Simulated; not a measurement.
## Relaxation of YMnSi

Computed with DFT PBE, scalar-relativistic, plane waves, PAW. Settings: 420 eV cutoff, 12×12×12 k-mesh, Gaussian smearing of 0.10 eV, collinear spin.

What was changed in YZnSi: Zn → Mn on all its sites, cell and atoms relaxed.

Input:

```yaml
crystal:
  lattice:
    - [4.2531602945, 0.0, 0.0]
    - [-2.1265801473, 3.6833448614, 0.0]
    - [0.0, 0.0, 3.7238183787]
  atoms:
    - { symbol: "Y", position: [0.0, 0.0, 0.0] }
    - { symbol: Mn, position: [0.3333333333, 0.6666666667, 0.5], spin: 3.41 }
    - { symbol: Si, position: [0.6666666667, 0.3333333333, 0.5] }
basis:
  ecutwfc: 420
kpoints:
  mp_grid: { grid: [12, 12, 12] }
hamiltonian:
  xc: pbe
scf:
  occupations: { method: gaussian, width: 0.1 }
output:
  forces: true
  stress: true
  eigenvalues: true
  populations: true
magnetization:
  spin_polarized: true
relax:
  adjacent_minimum: "off"
  f_tol: 0.01
  max_steps: 60
  cell: { stress_tol: 0.1 }
```

F is the free energy. Steps run on the plane waves of an earlier cell, but the last one, and at times one on the way, on a freshly chosen basis, so a repeated geometry can differ a little in energy.

Steps:

```
step F − F(1) (eV) largest force component (eV/Å) V (Å³/atom) P (GPa)
   1         0.0000                           0.000       19.446     0.13
   2        -0.0002                           0.000       19.525    -0.11
   3        -0.0003                           0.000       19.502     0.01
   4        -0.0003                           0.000       19.502     0.01
```

Relaxed structure:

```yaml
crystal:
  lattice:
    - [4.24891, 0.00000, 0.00000]
    - [-2.12445, 3.67966, 0.00000]
    - [0.00000, 0.00000, 3.74205]
  atoms:
    - { symbol: Y, position: [0.00000, 0.00000, 0.00000] }
    - { symbol: Mn, position: [0.33333, 0.66667, 0.50000] }
    - { symbol: Si, position: [0.66667, 0.33333, 0.50000] }
```

The structure is hexagonal, space group P-6m2 (No. 187). Conventional cell: a = 4.249 Å, b = 4.249 Å, c = 3.742 Å, α = 90.00°, β = 90.00°, γ = 120.00°. Around Y (site symmetry -6m2) lie 6 Si at 3.09 Å and 6 Mn at 3.09 Å. Mn (site symmetry -6m2) is surrounded by 3 Si at 2.45 Å. Around Si (site symmetry -6m2) lie 3 Mn at 2.45 Å.

The run converged. The run took roughly 80 core-seconds.